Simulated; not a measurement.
Crystal: Li2TiO3.

```
Ti O Li
1.0
     2.57104   -4.28082    0.00000
     2.57104    4.28082    0.00000
    -1.88026    0.00000    4.66976
Ti O Li
2 6 4
Direct
  0.58960 0.41040 0.75000
  0.41040 0.58960 0.25000
  0.00000 0.50000 0.00000
  0.64938 0.79833 0.01119
  0.50000 0.00000 0.50000
  0.35062 0.20167 0.98881
  0.20167 0.35062 0.48881
  0.79833 0.64938 0.51119
  0.24373 0.75627 0.75000
  0.91941 0.08059 0.75000
  0.75627 0.24373 0.25000
  0.08059 0.91941 0.25000
```

The cell comes from a database or a generator and needn't be the stable form of this composition.

| Item | Value |
| --- | --- |
| Program | unnamed code |
| Task | single point |
| Functional | PBE |
| Potentials or basis | built-in PAW |
| Cutoff | 420 eV (not typed: the program's choice for these potentials) |
| k mesh | 7 × 7 × 6 |
| Occupations | fermi-dirac, width 0.05 eV |
| Spin | no spin polarisation |

On this cell: pressure 4.2 GPa; largest force 0.078 eV/Å; band gap on the k mesh 2.56 eV, indirect (least direct gap 2.64 eV).

The same run follows on a disturbed copy (atoms moved at random, drawn with an rms of 0.05 Å):

```
CELL_PARAMETERS angstrom
2.57104 -4.28082 0.00000
2.57104 4.28082 0.00000
-1.88026 0.00000 4.66976
ATOMIC_POSITIONS crystal
Ti 0.59568 0.39503 0.74888
Ti 0.40843 0.59372 0.25043
O 0.99722 0.50389 0.99849
O 0.63558 0.78908 0.00579
O 0.48996 0.98631 0.50333
O 0.35361 0.19917 0.99211
O 0.20343 0.34497 0.47810
O 0.80999 0.66453 0.52000
Li 0.24694 0.77392 0.76310
Li 0.91216 0.07527 0.75553
Li 0.75576 0.24301 0.24729
Li 0.08624 0.93563 0.24954
```

Task: What changes?

Result: The energy moves by +16.8 meV/atom; pressure 4.6 GPa; largest force 1.660 eV/Å; band gap on the k mesh 2.42 eV, indirect (least direct gap 2.61 eV).

Forces on the atoms (eV/Å):
```
Ti   0.402  1.608 -0.094
Ti   0.003 -1.107  0.190
O   -0.134 -0.293 -0.007
O    0.355 -0.026  0.177
O    0.651  0.369  0.144
O    0.045  0.037 -0.120
O   -0.174  0.106  0.276
O   -0.750 -0.134 -0.268
Li  -0.213 -0.234 -0.238
Li   0.037 -0.278 -0.009
Li   0.092  0.013  0.099
Li  -0.315 -0.060 -0.151
```

Stress tensor (GPa, compression positive):
```
4.15 0.89 1.65
0.89 5.61 1.38
1.65 1.38 3.98
```

Caveats: odd divisions of the mesh miss points on the zone boundary, where band edges often lie, so the gap on the mesh can be too wide.

A k mesh can miss the band edges.

Of two timed runs behind this (PBE single point; inputs of 12 atoms), the shorter needed 6.9 s of wall time and the longer 18 s, on 4 threads of AMD EPYC 7R43 (Zen 3). Launch command: `dft run input.yaml --threads 4 --pin off --max-ram 11264MiB --backend cpu --events-out ev --progress --plain --runs-dir out`. The hosts were shared, and the program was a development build.
